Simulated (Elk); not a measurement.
## Bands of RbBr

```
Rb Br
1.0
     0.00000    3.45595    3.45595
     3.45595    0.00000    3.45595
     3.45595    3.45595    0.00000
Rb Br
1 1
Direct
  0.00000 0.00000 0.00000
  0.50000 0.50000 0.50000
```

Atoms are numbered in the order listed.

Conventional cell: a = 6.912 Å, b = 6.912 Å, c = 6.912 Å, α = 90.00°, β = 90.00°, γ = 90.00°. Rb (atom 1) has 6 Br at 3.46 Å as nearest neighbours. Br (atom 2) is surrounded by 6 Rb at 3.46 Å.

The cell is the one relaxed in the Materials Project (mp-22867), not relaxed further here; entries there can be hypothetical.

Method: Elk 11.2.3 with local patches, DFT, PBE, all-electron APW+lo, Dirac cores, scalar-relativistic bands with second-variational spin-orbit coupling.

Sampling and basis: a Γ-centred 7×7×7 k mesh, Fermi–Dirac smearing of 0.0136 eV, R·Kmax = 8 on the mean sphere radius, lmax = 10, no spin polarisation; local orbitals for empty d or f shells were added to the species files; no run of a second program bears this one out, and levels, gaps and moments can depend on Elk's basis and start; second-variational spin–orbit splittings of p shells run somewhat low.

Points in fractions of the reciprocal vectors of this cell: Γ (0, 0, 0), X (0.5, 0, 0.5), U (0.625, 0.25, 0.625), K (0.375, 0.375, 0.75), L (0.5, 0.5, 0.5), W (0.5, 0.25, 0.75). The path joins them by straight lines in the order Γ–X–U–K–Γ–L–W–X; legs that retrace an earlier one aren't tabulated. Energies are in eV from the top of the valence band.

Q: List the levels at K between -20 and 10 eV.

A: -12.30 (×2), -9.32 (×2), -8.51 (×2), -8.44 (×2), -0.82 (×2), -0.47 (×2), -0.32 (×2), 6.20 (×2), 7.85 (×2), 7.96 (×2), 8.62 (×2), 9.75 (×2), 9.83 (×2).

Q: List the levels at L between -20 and 10 eV.

A: -12.36 (×2), -9.24 (×2), -8.41 (×2), -8.38 (×2), -1.16 (×2), -0.57 (×2), -0.35 (×2), 6.61 (×2), 7.49 (×2), 9.27 (×2), 9.28 (×2), 9.91 (×2), 9.97 (×2).

Q: List the levels at U between -20 and 10 eV.

A: -12.30 (×2), -9.32 (×2), -8.51 (×2), -8.44 (×2), -0.82 (×2), -0.47 (×2), -0.32 (×2), 6.20 (×2), 7.85 (×2), 7.96 (×2), 8.62 (×2), 9.75 (×2), 9.83 (×2).

Q: What is the band gap?

A: 4.16 eV, direct at Γ.

Q: What is the character of the state at the top of the valence band on the path?

A: Br p 69 % inside the spheres, with 30 % between them (or in higher l).

Q: What is the character of the state at the bottom of the conduction band on the path?

A: Br s 8 %, Rb s 8 % inside the spheres, with 84 % between them (or in higher l).

The Elk run behind this (2 atoms in its input) took 65 s (wall time) on one thread of Arm Neoverse V2. Launch command: `OMP_NUM_THREADS=1 elk`. The host was shared with other jobs.
